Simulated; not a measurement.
VCo (Pm-3m); spiral at q = 0.

```yaml
crystal:
  lattice:
    - [2.89043, 0.00000, 0.00000]
    - [0.00000, 2.89043, 0.00000]
    - [0.00000, 0.00000, 2.89043]
  atoms:
    - { symbol: V, position: [0.00000, 0.00000, 0.00000] }
    - { symbol: Co, position: [0.50000, 0.50000, 0.50000] }
```

Geometry: a structure from the Materials Project; nothing is relaxed.

Settings: PBE, 12×12×12 k mesh, Fermi–Dirac smearing of 0.08 eV. PAW means the program on its default frozen-core files. Site moments are integrated in spheres about the atoms. Start moments (μB): V1 0.6, Co2 1.2.

The self-consistent cycle went as follows.

| iteration | Harris–Foulkes energy less the last (meV) | density residual (eV) | ∫|m| (μB) |
| --- | --- | --- | --- |
| 1 | -918.161 | 1.2e+01 | 0.8971 |
| 2 | -13623.641 | 3.2e+02 | 1.4879 |
| 3 | -54.880 | 2.8e+00 | 1.1321 |
| 4 | 101.749 | 1.4e-01 | 1.4878 |
| 5 | 54.872 | 1.6e-01 | 1.6425 |
| 6 | 52.315 | 2.2e-01 | 1.6324 |
| 7 | 44.087 | 7.1e-03 | 1.7267 |
| 8 | 33.532 | 6.1e-03 | 1.7799 |
| 9 | 23.330 | 7.5e-03 | 1.8140 |
| 10 | 16.189 | 1.7e-03 | 1.8418 |
| 11 | 8.590 | 2.3e-02 | 1.8488 |
| 12 | -22.103 | 5.3e-01 | 1.8788 |
| 13 | 6.677 | 8.7e-05 | 1.8626 |
| 14 | 1.555 | 3.5e-05 | 1.8843 |
| 15 | 0.061 | 9.1e-04 | 1.9045 |
| 16 | -0.520 | 2.1e-03 | 1.9088 |
| 17 | 0.024 | 2.1e-06 | 1.9105 |
| 18 | 0.001 | 3.1e-05 | 1.9096 |
| 19 | 0.000 | 4.2e-08 | 1.9083 |
| 20 | 0.000 | 2.4e-09 | 1.9080 |
| 21 | 0.000 | 3.6e-09 | 1.9079 |

Site moments (μB): V1 0.58, Co2 1.25. Cell moment 1.87 μB in the turning frame.

The runs typed with the search for lower states off end where their start leads. The magnetic state is the one that this cell and start allow. It needn't be the compound's measured order, which may need a larger cell or be absent.

Run time: the run behind this (2 atoms in its input) needed 9.9 s on 2 threads of AMD EPYC 9R45 (Zen 5), with a peak memory of 0.49 GiB. Command: `dft run input.yaml --threads 2 --pin off --max-ram 5120MiB --backend cpu --events-out ev --progress --plain --runs-dir out`. The host was shared, so the time is rough. The program was a development build.
